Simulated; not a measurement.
# WS2: band structure with r2SCAN

Slab: WS2, a slab with vacuum.

```
W S
1.0
     3.18352    0.00000    0.00000
    -1.59176    2.75701    0.00000
     0.00000    0.00000   16.95058
W S
1 2
Direct
  0.00000 0.00000 0.00000
  0.33333 0.66667 0.09200
  0.33333 0.66667 0.90800
```

- Program: an electronic-structure code
- Task: band structure
- Functional: r2SCAN
- Potentials or basis: all-electron LAPW, scalar-relativistic
- Cutoff: 259 eV (chosen from the basis error)
- Basis error allowed: 0.002 eV/atom
- k mesh: 10 × 10 × 2
- Occupations: fermi-dirac, width 0.05 eV
- Spin: no spin polarisation

The largest force is 0.021 eV/Å and the band gap on the k mesh is 2.09 eV, indirect (least direct gap 2.28 eV). The band gap along the path is 1.89 eV, indirect (least direct gap 1.91 eV).

Forces in eV/Å, atoms in the order of the input:
```
W    0.000  0.000  0.000
S    0.000  0.000 -0.021
S    0.000  0.000  0.021
```

Levels at the corners of the path, in eV from the valence-band top:
| point | band 31 | band 32 | band 33 | band 34 | band 35 | band 36 |
| --- | --- | --- | --- | --- | --- | --- |
| Γ | -1.79 | -1.79 | 0.00 | 3.07 | 3.07 | 3.22 |
| M | -2.25 | -1.44 | -0.98 | 2.98 | 3.45 | 4.39 |
| K | -3.41 | -2.51 | -0.03 | 1.89 | 3.60 | 4.29 |
| Γ | -1.79 | -1.79 | 0.00 | 3.07 | 3.07 | 3.22 |
| A | -1.79 | -1.79 | 0.00 | 3.07 | 3.07 | 3.22 |
| L | -2.25 | -1.44 | -0.98 | 2.98 | 3.45 | 4.39 |
| H | -3.41 | -2.51 | -0.03 | 1.89 | 3.60 | 4.29 |
| A | -1.79 | -1.79 | 0.00 | 3.07 | 3.07 | 3.22 |

Wall time 57 s on 2 threads of Arm Neoverse V1, on a shared host, peak memory 0.54 GiB.

Caveat: spin-orbit coupling is left out, which moves the levels of the heavy elements. r2SCAN opens gaps a little over a GGA but as a rule still falls short of measured ones.
